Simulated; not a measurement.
Crystal: ZrTiN2.

```
Zr Ti N
1.0
     3.15874    0.00000    0.00000
     0.00000    3.15874    0.00000
     0.00000    0.00000    4.45966
Zr Ti N
1 1 2
Cartesian
  0.0000 0.0000 0.0000
  1.5794 1.5794 2.2298
  1.5794 1.5794 0.0000
  0.0000 0.0000 2.2298
```

The cell comes from a database or a generator and needn't be the stable form of this composition.

```yaml
Program: an electronic-structure code
Task: relaxation of cell and atoms
Functional: LDA
Potentials_or_basis: built-in PAW
Cutoff: "420 eV (not typed: the program's choice for these potentials)"
k_mesh: 6 × 6 × 5
Occupations: fermi-dirac, width 0.05 eV
Spin: no spin polarisation
Hubbard_terms: Ti d U = 2 eV, Zr d U = 2 eV
```

At the start: volume 11.12 Å³/atom.

**Question.** How do energy, volume and symmetry change on relaxing?

**Answer.** It ends after 8 steps and the volume is 10.57 Å³/atom (-5.0 %); space group P4/mmm (No. 123, to 0.05 Å).

The path:
```csv
step,energy change (eV),largest force (eV/Å),volume (Å³)
1,0.0000,0.0000,44.50
2,-0.0981,0.0000,41.72
3,-0.1036,0.0000,42.35
4,-0.1038,0.0000,42.32
5,-0.1038,0.0000,42.31
6,-0.0977,0.0000,42.31
7,-0.0979,0.0000,42.28
8,-0.0978,0.0000,42.28
```

Final structure:
```xyz
4
Lattice="3.1142 0.0000 0.0000 0.0000 3.1142 0.0000 0.0000 0.0000 4.3597" Properties=species:S:1:pos:R:3 pbc="T T T"
Zr    0.0000    0.0000    0.0000
Ti    1.5571    1.5571    2.1799
N     1.5571    1.5571    0.0000
N     0.0000    0.0000    2.1799
```

Caveat: the plane-wave basis is chosen anew once the cell has moved, so the energies of steps on either side of that aren't comparable; the pressure holds a Pulay correction of +0.6 GPa for the finite cutoff; U without spin polarisation on a metal has little footing; the PAW data sets come from PBE, with cores solved anew for the run's functional, which leaves a small shift of forces and pressure.

The LDA+U cell relaxation behind this (4 atoms in its input) needed 11 s of wall time on 2 threads of Arm Neoverse V2, with a peak memory of 0.38 GiB. Launch command: `dft run input.yaml --threads 2 --pin off --max-ram 5632MiB --backend cpu --events-out ev --progress --plain --runs-dir out`. The host was shared, and the program was a development build.
